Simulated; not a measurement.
# LaAl2Ge2 (P-3m1): reference runs

Reference runs on LaAl2Ge2: the cell as given and a disturbed copy.

Everything below comes from runs of the program. Logs are shortened: lines on timing, memory, paths and dates and some standing lists are left out, and cuts for length are marked.

## (1) The structure

Symmetry: P-3m1, No. 164, trigonal system. The conventional cell has a = 4.297 Å, b = 4.297 Å, c = 7.013 Å, α = 90.00°, β = 90.00°, γ = 120.00°. La (site symmetry -3m) has 6 Ge at 3.13 Å and 6 Al at 3.55 Å as nearest neighbours. Ge (site symmetry 3m) is surrounded by 4 Al at 2.56 to 2.57 Å. Around Al (site symmetry 3m) lie 4 Ge at 2.56 to 2.57 Å.

## (2) Single point, PBE

input.yaml reads:

```yaml
crystal:
  lattice:
    - [4.297, 0.0, 0.0]
    - [-2.1485, 3.7213111601, 0.0]
    - [0.0, 0.0, 7.013]
  atoms:
    - { symbol: La, position: [0.0, 0.0, 0.0] }
    - { symbol: Ge, position: [0.6666666667, 0.3333333333, 0.72808] }
    - { symbol: Ge, position: [0.3333333333, 0.6666666667, 0.27192] }
    - { symbol: Al, position: [0.6666666667, 0.3333333333, 0.3613] }
    - { symbol: Al, position: [0.3333333333, 0.6666666667, 0.6387] }
hamiltonian:
  xc: pbe
  pseudopotentials: { kind: paw }
kpoints:
  mp_grid: { grid: [7, 7, 4] }
scf:
  occupations: { method: fermi_dirac, width: 0.05 }
output:
  forces: true
  stress: true
  eigenvalues: true
```

Potentials or basis: built-in PAW.

Launch:

```console
$ dft run input.yaml --threads 2 --pin off --max-ram 5120MiB --backend cpu --events-out ev --progress --plain --runs-dir out
```

Output:

```text
Warning: RAYON_NUM_THREADS=2 ignored (pool sized by the plan → 2); use --threads N
Engine: dft, aarch64-unknown-linux-gnu
Pseudopotentials: kind: paw
Pseudopotential: La, paw, valence charge 11, recommended cutoff 420 eV (normal), La.paw
Pseudopotential: Ge, paw, valence charge 14, recommended cutoff 420 eV (normal), Ge.paw
Pseudopotential: Al, paw, valence charge 3, recommended cutoff 420 eV (normal), Al.paw
Functional definition: PBE
  parameter kappa = 0.804
  parameter beta = 0.06672455060314922
  exchange = pbe_x(kappa = kappa, mu = beta*pi^2/3)
  correlation = pbe_c(beta = beta)
Crystal: 5 atoms, lattice volume = 112.141 Å³
Basis set: ecut = 420 eV, 2189 PW (Γ), exchange–correlation on 60×60×96 points (8 copies of the dense FFT grid, shifted against one another)
Bands: 28, of which v1, the nominal top of the filled ones, is band 23 counted from 1 (22 counted from 0)
Symmetry: 12 space group operations
Space group: P-3m1 (ITA 164), of the structure as read, at distance tolerance 4.8e-5 Å
k-points: 28 of 196
Non-local potential: La, projectors of the file, l = 0: 3, l = 1: 2, l = 2: 2, l = 3: 3
Non-local potential: Ge, projectors of the file, l = 0: 2, l = 1: 2, l = 2: 3, l = 3: 1
Non-local potential: Al, projectors of the file, l = 0: 2, l = 1: 2, l = 2: 1
PAW form: soft (Blöchl's): semilocal exchange-correlation on the pseudo side does not see the compensation charge
PAW one-centre angular grid: La, 590 points (default); XC on 64 Gauss nodes
PAW one-centre angular grid: Ge, 590 points (default); XC on 64 Gauss nodes
PAW one-centre angular grid: Al, 110 points (default); XC on 64 Gauss nodes
Initial density: superposition of atomic densities (neutral atoms: chi_scale 0, normalization atom), corrected by the library's trained network
Initial wavefunctions: pseudopotential atomic-orbital guess
Functional: x = pbe(κ = 0.804, μ = 0.2195149727645171), c = pbe(β = 0.06672455060314922)
SCF iter   1: F=—  HF=-15917.448541 eV  |F-HF|=—  |Δ(HF+E_count)|=         —  Δρ=1.92e-3  dr2=2.33e-2  ethr=1.77e-3  ⟨swp⟩=5.9  Hψ=3304  notcnv=0
preconditioner: auto → Kerker (q_TF=auto, 2.343 Å⁻¹)  [metal: Δε(μ)=0.059 eV  Ē_g=5.802 eV  σ=0.050 eV  W_gap=0.28  n_scr=22 (ndim 8)  ℏωp=14.5 eV  f_vac=0.000  D(μ)=2.46/eV (n_scr^D=22)]
SCF iter   2: F=—  HF=-15917.444262 eV  |F-HF|=—  |Δ(HF+E_count)|=   4.28e-3  Δρ=1.07e-3  dr2=7.21e-3  ethr=5.17e-5  ⟨swp⟩=2.3  Hψ=1235  notcnv=0
SCF iter   3: F=—  HF=-15917.443194 eV  |F-HF|=—  |Δ(HF+E_count)|=   1.07e-3  Δρ=2.56e-4  dr2=2.96e-4  ethr=1.60e-5  ⟨swp⟩=2.5  Hψ=1330  notcnv=0
SCF iter   4: F=—  HF=-15917.443133 eV  |F-HF|=—  |Δ(HF+E_count)|=   6.12e-5  Δρ=1.14e-4  dr2=2.83e-5  ethr=6.58e-7  ⟨swp⟩=2.0  Hψ=1402  notcnv=0
SCF iter   5: F=—  HF=-15917.443161 eV  |F-HF|=—  |Δ(HF+E_count)|=   2.82e-5  Δρ=6.97e-5  dr2=8.60e-6  ethr=6.30e-8  ⟨swp⟩=2.0  Hψ=1395  notcnv=0
SCF iter   6: F=—  HF=-15917.443159 eV  |F-HF|=—  |Δ(HF+E_count)|=   2.42e-6  Δρ=1.82e-5  dr2=6.00e-7  ethr=1.91e-8  ⟨swp⟩=2.0  Hψ=1393  notcnv=0
SCF iter   7: F=-15917.443159 eV  HF=-15917.443159 eV  |F-HF|=3.38e-9  |Δ(HF+E_count)|=   7.48e-8  Δρ=4.83e-6  dr2=4.97e-8  ethr=2.22e-10  ⟨swp⟩=6.6  Hψ=3554  notcnv=0
SCF 1 converged in 7 iterations: F = -15917.443159 eV  dr2 = 4.97e-8
SCF converged after 7 iterations
Free energy (F): -15917.443159 eV
Harris-Foulkes:  -15917.443159 eV  (|F-HF|=3.38e-9)
Internal energy: -15917.423730 eV  (E = F + TS)
E sigma→0 (E₀):  -15917.433445 eV
Entropy (-TS):   -0.019428 eV (-3.886 meV/atom)
Fermi energy:    9.657469 eV
--- Per-component energies (eV) ---
  E_band       = -295.598919
  E_kinetic    = 461.427697
  E_local      = -5582.697460  (includes V_loc(G=0)·N_el)
  E_nonlocal   = 953.194073
  E_hartree    = 2452.691136
  E_xc         = -370.753959
  E_vxc        = -335.892009  (∫ρ·V_xc dr)
  E_paw        = -10390.903392  (= ΣΔE_a)
  E_vpaw       = -697.010730  (= ΣTr[D̂ρ^β])
  E_aug_tail   = 0.000614  (compensation charges beyond the density's cutoff)
  E_ewald      = -3440.382440
  E_smearing   = -0.019428  (= −TS)
  E_closure    = 0.000000  (closes the sum)
  Σ components = -15917.443159   (vs F -15917.443159, Δ=0.00e0)
--- Forces (eV/Å), atoms counted from 1 ---
  atom   1  La     0.00000000     0.00000000     0.00000000
  atom   2  Ge     0.00000000     0.00000000     0.15793612
  atom   3  Ge    -0.00000000    -0.00000000    -0.15793612
  atom   4  Al    -0.00000000     0.00000000    -0.02216429
  atom   5  Al    -0.00000000    -0.00000000     0.02216429
  max |Σ_I F_I| component: 2.78e-17 eV/Å
--- Stress (GPa, compression-positive) ---
        1.165287       0.000000      -0.000000
        0.000000       1.165287       0.000000
       -0.000000       0.000000       1.366022
  P = ⅓ Tr σ = 1.2322 GPa (12.322 kbar)
--- Band table (eV; the first three rows and the last of 28) ---
  k-point 0: bands = ["-23.2930", "-14.6523", "-14.6523", "-14.6518", "-14.6518", "-14.6327", "-14.6324", "-14.6230", "-14.6230", "-14.6215", "-14.6215", "-7.2390", "-6.8796", "-6.8796", "-1.5274", "0.7750", "4.4920", "7.3748", "7.3748", "8.6837", "9.0658", "9.0658", "9.5689", "10.0773", "10.5974", "10.5974", "11.0003", "11.0774"]
  k-point 1: bands = ["-23.2929", "-14.6533", "-14.6533", "-14.6508", "-14.6508", "-14.6328", "-14.6323", "-14.6228", "-14.6228", "-14.6217", "-14.6217", "-7.2449", "-6.8796", "-6.8796", "-1.3515", "0.3957", "5.0909", "7.5278", "7.5278", "8.1990", "8.6339", "8.6339", "8.8603", "10.2103", "10.4285", "10.4285", "11.1878", "11.1878"]
  k-point 2: bands = ["-23.2929", "-14.6539", "-14.6539", "-14.6503", "-14.6503", "-14.6329", "-14.6323", "-14.6224", "-14.6224", "-14.6220", "-14.6220", "-7.2507", "-6.8795", "-6.8795", "-1.0930", "-0.0310", "6.0632", "7.0103", "7.9025", "7.9025", "8.0567", "8.0567", "8.9419", "10.0071", "10.2802", "10.2802", "11.2625", "11.2625"]
  k-point 27: bands = ["-23.2630", "-14.6527", "-14.6510", "-14.6508", "-14.6467", "-14.6305", "-14.6304", "-14.6239", "-14.6230", "-14.6226", "-14.6203", "-7.2260", "-7.1121", "-7.0846", "0.2278", "0.8245", "3.8648", "4.2584", "5.6044", "6.5987", "7.0466", "7.6554", "10.0656", "10.1665", "11.1656", "11.2335", "11.2573", "11.4296"]
```

Wall time 2.8 s (2 threads of Arm Neoverse V1, shared host); peak memory 0.43 GiB.

Results:

- Free energy: -15917.4432 eV
- Pressure: 1.2 GPa
- Largest force: 0.158 eV/Å
- Band gap on the k mesh: none (metal or under the smearing width)

Forces in eV/Å, atoms in the order of the input:
```
La   0.000  0.000  0.000
Ge   0.000  0.000  0.158
Ge   0.000  0.000 -0.158
Al   0.000  0.000 -0.022
Al   0.000  0.000  0.022
```

Stress tensor (GPa, compression positive):
```
1.17 0.00 0.00
0.00 1.17 0.00
0.00 0.00 1.37
```

The run has no spin-orbit coupling, so splittings on La are missing.

## (3) Single point, PBE (atoms moved at random, drawn with an rms of 0.05 Å)

input.yaml reads:

```yaml
crystal:
  lattice:
    - [4.297, 0.0, 0.0]
    - [-2.1485, 3.7213111601, 0.0]
    - [0.0, 0.0, 7.013]
  atoms:
    - { symbol: La, position: [-0.001041, 0.008771, 0.003388] }
    - { symbol: Ge, position: [0.667284, 0.325325, 0.723958] }
    - { symbol: Ge, position: [0.320886, 0.664415, 0.266628] }
    - { symbol: Al, position: [0.670194, 0.320287, 0.359121] }
    - { symbol: Al, position: [0.339319, 0.666388, 0.640872] }
hamiltonian:
  xc: pbe
  pseudopotentials: { kind: paw }
kpoints:
  mp_grid: { grid: [7, 7, 4] }
scf:
  occupations: { method: fermi_dirac, width: 0.05 }
output:
  forces: true
  stress: true
  eigenvalues: true
  write_density: true
  write_potential: true
  elf: true
  volumetric_format: npy
```

Potentials or basis: built-in PAW.

Launch:

```console
$ dft run input.yaml --threads 2 --pin off --max-ram 5120MiB --backend cpu --events-out ev --progress --plain --runs-dir out
```

Output:

```text
Warning: RAYON_NUM_THREADS=2 ignored (pool sized by the plan → 2); use --threads N
Engine: dft, aarch64-unknown-linux-gnu
Pseudopotentials: kind: paw
Pseudopotential: La, paw, valence charge 11, recommended cutoff 420 eV (normal), La.paw
Pseudopotential: Ge, paw, valence charge 14, recommended cutoff 420 eV (normal), Ge.paw
Pseudopotential: Al, paw, valence charge 3, recommended cutoff 420 eV (normal), Al.paw
Functional definition: PBE
[... 54 lines left out ...]
  atom   2  Ge    -0.07683283     0.29275977     0.30713404
  atom   3  Ge     0.53235505    -0.08277965     0.13293278
  atom   4  Al    -0.48471249     0.20910009     0.02704366
  atom   5  Al    -0.04993859    -0.16717324    -0.17273246
  max |Σ_I F_I| component: 1.56e-5 eV/Å
--- Stress (GPa, compression-positive) ---
        0.954619       0.476565      -0.112193
        0.476565       1.965798       0.294124
       -0.112193       0.294125       1.186459
  P = ⅓ Tr σ = 1.3690 GPa (13.690 kbar)
--- Band table (eV; the first three rows and the last of 99) ---
  k-point 0: bands = ["-23.2804", "-14.6673", "-14.6667", "-14.6582", "-14.6571", "-14.6431", "-14.6385", "-14.6380", "-14.6333", "-14.6276", "-14.6265", "-7.2352", "-6.8771", "-6.8644", "-1.5125", "0.7652", "4.4957", "7.2719", "7.4635", "8.6940", "8.9590", "9.1163", "9.5423", "10.1048", "10.4937", "10.6593", "10.9711", "11.0647"]
  k-point 1: bands = ["-23.2804", "-14.6675", "-14.6668", "-14.6580", "-14.6570", "-14.6431", "-14.6385", "-14.6380", "-14.6332", "-14.6276", "-14.6265", "-7.2411", "-6.8770", "-6.8644", "-1.3339", "0.3843", "5.0930", "7.4205", "7.6137", "8.2027", "8.5499", "8.6851", "8.8704", "10.1904", "10.3545", "10.4829", "11.1669", "11.2184"]
  k-point 2: bands = ["-23.2804", "-14.6677", "-14.6670", "-14.6579", "-14.6569", "-14.6431", "-14.6384", "-14.6380", "-14.6332", "-14.6276", "-14.6265", "-7.2469", "-6.8770", "-6.8644", "-1.0677", "-0.0495", "6.0626", "7.0124", "7.7390", "7.9782", "8.0628", "8.1032", "8.9562", "9.9778", "10.2069", "10.3365", "11.2514", "11.2904"]
  k-point 98: bands = ["-23.2562", "-14.6660", "-14.6651", "-14.6568", "-14.6557", "-14.6416", "-14.6387", "-14.6358", "-14.6335", "-14.6275", "-14.6269", "-7.2231", "-7.1104", "-6.9904", "-0.2908", "0.9765", "3.8439", "4.6336", "6.1304", "6.6868", "7.5456", "8.1887", "9.5691", "10.6037", "10.8408", "11.2524", "11.3685", "11.4545"]
```

rho_z.tsv:

```text
# z_ang	rho[e/angstrom^3]
# format = dft-planar-average/11
# lattice	4.297000000	0.000000000	0.000000000
# lattice	-2.148500000	3.721311160	0.000000000
# lattice	0.000000000	0.000000000	7.013000000
# sites	5
# site	57	-0.023317670	0.032639620	0.023760044
# site	32	2.168358585	1.210635553	5.077117454
# site	32	-0.048648486	2.472494954	1.869862164
# site	13	2.191686998	1.191887588	2.518515573
# site	13	0.026319125	2.479837101	4.494435336
0.000000	3.964011e-1
0.146104	3.944398e-1
0.292208	3.838923e-1
0.438312	3.635574e-1
0.584417	3.317602e-1
0.730521	2.910761e-1
[... 40 lines left out ...]
6.720792	3.734397e-1
6.866896	3.893795e-1
```

v_z.tsv:

```text
# z_ang	v_es[eV]	v_tot[eV]
# format = dft-planar-average/11
# xc	pbe
# density_cutoff_ev	1680
# datasets	La=:simpson_from_first_knot:soft	Ge=:simpson_from_first_knot:soft	Al=:simpson_from_first_knot:soft
# lattice	4.297000000	0.000000000	0.000000000
# lattice	-2.148500000	3.721311160	0.000000000
# lattice	0.000000000	0.000000000	7.013000000
# sites	5
# site	57	-0.023317670	0.032639620	0.023760044
# site	32	2.168358585	1.210635553	5.077117454
# site	32	-0.048648486	2.472494954	1.869862164
# site	13	2.191686998	1.191887588	2.518515573
# site	13	0.026319125	2.479837101	4.494435336
0.000000	7.636464e-1	-9.439067e0
0.146104	7.718690e-1	-9.446851e0
0.292208	9.606766e-1	-9.241753e0
0.438312	1.593528e0	-8.542962e0
0.584417	2.776390e0	-7.228424e0
0.730521	4.300464e0	-5.523056e0
[... 40 lines left out ...]
6.720792	1.152985e0	-8.916153e0
6.866896	8.184912e-1	-9.331933e0
```

Run time: 21 s. Hardware: 2 threads of Arm Neoverse V1, shared host; peak memory 0.53 GiB.

What came out:

```
Free energy            : -15917.3920 eV
Pressure               : 1.4 GPa
Largest force          : 0.555 eV/Å
Band gap on the k mesh : none (metal or under the smearing width)
```

Forces on the atoms (eV/Å):
```
La   0.079 -0.252 -0.294
Ge  -0.077  0.293  0.307
Ge   0.532 -0.083  0.133
Al  -0.485  0.209  0.027
Al  -0.050 -0.167 -0.173
```

Levels at points of the mesh, in eV from the Fermi level:
```
            k point  band 20  band 21  band 22  band 23  band 24  band 25  band 26  band 27
 (0.00, 0.00, 0.00)    -0.96    -0.70    -0.54    -0.11     0.45     0.84     1.00     1.32
(0.00, 0.00, -0.50)    -1.68    -1.59    -1.55    -0.70     0.32     0.55     0.68     1.60
```
